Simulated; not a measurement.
**ScPd: moving Sc off its site**

ScPd, Pm-3m, a = 3.283 Å (as given, not relaxed at this level: -1.8 GPa). The structure is a COD entry; whether it is the stable form wasn't checked. The program: PBEsol, PAW, 420 eV, Γ-centred 14×14×14 mesh on 2 atoms, Gaussian smearing 0.15 eV; no spin polarisation.

```
CELL_PARAMETERS angstrom
3.28300 0.00000 0.00000
0.00000 3.28300 0.00000
0.00000 0.00000 3.28300
ATOMIC_POSITIONS crystal
Sc 0.50000 0.50000 0.50000
Pd 0.00000 0.00000 0.00000
```

Atom 1 (Sc) moves by x along the unit vector (-0.577, -0.577, -0.577), with its periodic images; all else is held. y is the free energy of the cell over the start, F the force along the path summed over the moved atoms. Symmetry makes y even in x.

| x (Å) | y (meV) | F (eV/Å) |
| --- | --- | --- |
| -0.5000 | ? | ? |
| -0.2500 | 99.2 | 0.84 |
| 0.0000 | 0.0 | 0.00 |
| 0.0625 | 5.9 | -0.19 |
| 0.1250 | 23.7 | -0.38 |
| 0.1875 | 54.3 | -0.60 |
| 0.3125 | 160.7 | -1.13 |
| 0.3750 | 241.6 | -1.47 |
| 0.4375 | 345.7 | -1.87 |

Question: Fit y = c2 x² + c4 x⁴ to the energies of the other rows, give the force constant, and predict energy and force of the missing row.

Answer: Least squares on the rows shown. y = 1480.2 x² + 1700.3 x⁴. The force constant is 2 c2 = 2.96 eV/Å² (for all images moving together, not for a lone atom). With two atoms in a cubic cell this is the optical mode at Γ (in a metal it hangs on mesh and smearing): ω = 521.5 √(2 c2/μ) = 160 cm⁻¹ for μ = 31.60 u. The force −dy/dx at the missing row is 2.33 eV/Å (computed 2.35). At x = -0.5000 the fit asked for gives 476.3 meV. The run gave 477.3 meV, so the fit is 1.0 meV too low, a small miss on the scale of the series.

Run times: 9 of the runs behind this (PBEsol single point; inputs of 2 atoms) needed 5.9 to 25 s of wall time each (median 17 s), on one thread of Arm Neoverse V1. Launch command: `dft run input.yaml --threads 1 --pin off --max-ram 2560MiB --backend cpu --events-out ev --progress --plain --runs-dir out`. The hosts were shared with other jobs. The program was a development build.
